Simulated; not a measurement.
Crystal: NiS2.

```
Ni S
1.0
     1.65674    0.95652    6.14582
    -1.65674    0.95652    6.14582
     0.00000   -1.91303    6.14582
Ni S
1 2
Direct
  0.00000 0.00000 0.00000
  0.39734 0.39734 0.39734
  0.60266 0.60266 0.60266
```

Measurements of this composition are mostly on another form, of space group No. 205.

Base run:

| Quantity | Value |
| --- | --- |
| Program | unnamed code |
| Functional | PBE |
| Potentials or basis | built-in PAW |
| Cutoff | 420 eV (not typed: the program's choice for these potentials) |
| k mesh | 8 × 8 × 8 |
| Occupations | fermi-dirac, width 0.05 eV |
| Spin | collinear spin, ferromagnetic start |
| Starting moments | [0.8, 0.0, 0.0] μB |
| Fixed moment | 0.8 μB |

Its results: pressure 2.4 GPa; site moments Ni +0.25; S +0.17 μB; largest force 0.356 eV/Å.

Problem. After a change of settings the same cell gave: pressure 4.1 GPa; site moments Ni +0.54; S +0.30 μB; largest force 0.692 eV/Å. Which change was it?
A. fixed moment from 0.8 μB to 2 μB; moments at the start from [0.8, 0.0, 0.0] to [2.0, 0.0, 0.0]
B. fixed moment from 0.8 μB to 1.5 μB; moments at the start from [0.8, 0.0, 0.0] to [1.5, 0.0, 0.0]
C. fixed moment from 0.8 μB to 1.2 μB; moments at the start from [0.8, 0.0, 0.0] to [1.2, 0.0, 0.0]
D. fixed moment from 0.8 μB to 0.2 μB; moments at the start from [0.8, 0.0, 0.0] to [0.2, 0.0, 0.0]

Solution. B.

Caveats: the total moment is fixed, so each spin has its own Fermi level; a cell with one magnetic atom can't hold antiferromagnetic order, which such compounds often take; the thresholds are loose for stress.

Timing: 7 timed runs behind this (PBE single point; inputs of 3 atoms) took 5.7 to 11 s of wall time each (median 6.8 s), on 2 threads of Arm Neoverse V1. Launch command: `dft run input.yaml --threads 2 --pin off --max-ram 5632MiB --backend cpu --events-out ev --progress --plain --runs-dir out`. The hosts were shared, so the times are rough. The program was a development build.
